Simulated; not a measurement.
# Compressing Hf: a fit and a missing row

Hf, P6_3/mmc, a = 3.204 Å, c = 5.069 Å. The program: PBE, PAW, 420 eV, Γ-centred 18×18×8 mesh on 2 atoms, Gaussian smearing 0.10 eV; no spin polarisation. Shape and atoms are relaxed at each volume; pressure is positive in compression.

```
V (Å³/atom) P (GPa)
     19.830        ?
     20.506    11.84
     21.182     7.36
     21.858     3.42
     22.535    -0.01
     23.211    -3.02
     23.887    -5.64
     24.788    -8.65
```

Q: Take V0 = 22.535 Å³/atom, count pressures from its P0 = -0.01 GPa, fit the third-order Birch–Murnaghan form to the other rows, and predict the missing pressure.

A: With the Eulerian strain f = ½[(V0/V)^(2/3) − 1] and y = (P − P0)/[3f(1 + 2f)^(5/2)], the form is the line y = B0 + 1.5 B0 (B0′ − 4) f. Rows (f, y): 0.03246, 104.0; 0.02107, 105.2; 0.01027, 105.8; -0.00976, 108.0; -0.01905, 108.6; -0.03078, 109.7. Means f = 0.0007017, y = 106.88; Σ(Δf)² = 0.003006, ΣΔfΔy = -0.2705; the slope is their ratio. y = 106.9 − 89.99 f GPa, so B0 = 106.9 GPa and B0′ = 4 + 2 × (-89.99)/(3 × 106.9) = 3.44. At V = 19.830, f = 0.04449, y = 102.90 and P = 16.99 GPa. The run gave 16.99 GPa, the same to the digits shown.

Spin–orbit coupling is left out, which can shift energies with elements as heavy as these.

Wall time of the runs with 2 atoms in the input, where recorded: PBE fixed-volume relaxation (7 runs), 16 to 29 s each; PBE cell relaxation, 33 s. They ran on one thread of Arm Neoverse V2. This isn't a like-for-like benchmark. The hosts were shared with other jobs. The program was a development build.
